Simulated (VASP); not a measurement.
Wanted: the native input for a VASP 6.6.1 run.

* Task: relaxation of cell and atoms
* Functional: PBE
* Dispersion: D3(BJ)
* Potentials or basis: VASP PAW PBE potentials, release 64 (Te, Bi_d)
* Cutoff: 600 eV
* k mesh: 9 × 9 × 1
* Occupations: gaussian, width 0.03 eV
* Spin: no spin polarisation
* Further INCAR settings: ALGO = Normal; EDIFF = 1e-07; IBRION = 2; EDIFFG = -0.005; NSW = 90; ISIF = 3

The structure of Bi2Te3 lies in POSCAR:

```
Bi2Te3                                  
1.0
    4.3679492773     -0.0000000000      0.0000000000
   -2.1839746386      3.7827550356      0.0000000000
    0.0000000000      0.0000000000     35.7187570000
  Te              Bi            
     6     4
Direct
     0.0000000000000000    0.0000000000000000    0.2521227489889660
     0.6666666699999979    0.3333333300000021    0.3577311811848252
     0.3333333300000021    0.6666666699999979    0.4634343755147131
     0.6666666699999979    0.3333333300000021    0.5365656244852869
     0.3333333300000021    0.6666666699999979    0.6422688188151747
     0.0000000000000000    0.0000000000000000    0.7478772510110342
     0.3333333300000021    0.6666666699999979    0.3006332136928207
     0.0000000000000000    0.0000000000000000    0.4146200454811035
     0.0000000000000000    0.0000000000000000    0.5853799545188964
     0.6666666699999979    0.3333333300000021    0.6993667863071793
```

One way to write it, as run:

INCAR

```
  ALGO = Normal
  EDIFF = 1E-7
  EDIFFG = -0.005
  ENCUT = 600
  GGA = PE
  IBRION = 2
  ISIF = 3
  ISMEAR = 0
  IVDW = 12
  KPAR = 4
  LASPH = True
  LATTICE_CONSTRAINTS = .TRUE. .TRUE. .FALSE.
  LCHARG = False
  LREAL = False
  LWAVE = False
  NELM = 80
  NSW = 90
  PREC = Accurate
  SIGMA = 0.03
```

KPOINTS

```
k-points
0
Gamma
  9 9 1
```

Potentials or basis: VASP PAW PBE potentials, release 64 (Te, Bi_d).

Command:

```sh
$ cat potpaw_PBE.64/Te/POTCAR potpaw_PBE.64/Bi_d/POTCAR > POTCAR
$ mpirun -np 4 vasp_std > vasp.out
```

It gave:

```json
{"Energy gained by relaxing": "0.0 meV/atom", "Ionic steps": "4", "Largest force after relaxing": "0.004 eV/Å", "Band gap on the k mesh": "0.58 eV, direct", "Dispersion energy per atom": "-0.403 eV"}
```

Caveat: spin-orbit coupling is left out, which as a rule narrows the gap of such compounds by several tenths of an eV.

Wall time 8.7 min on 4 MPI ranks on Intel(R) Xeon(R) 6975P-C (Granite Rapids), on a shared host, peak memory 1.1 GiB a rank.
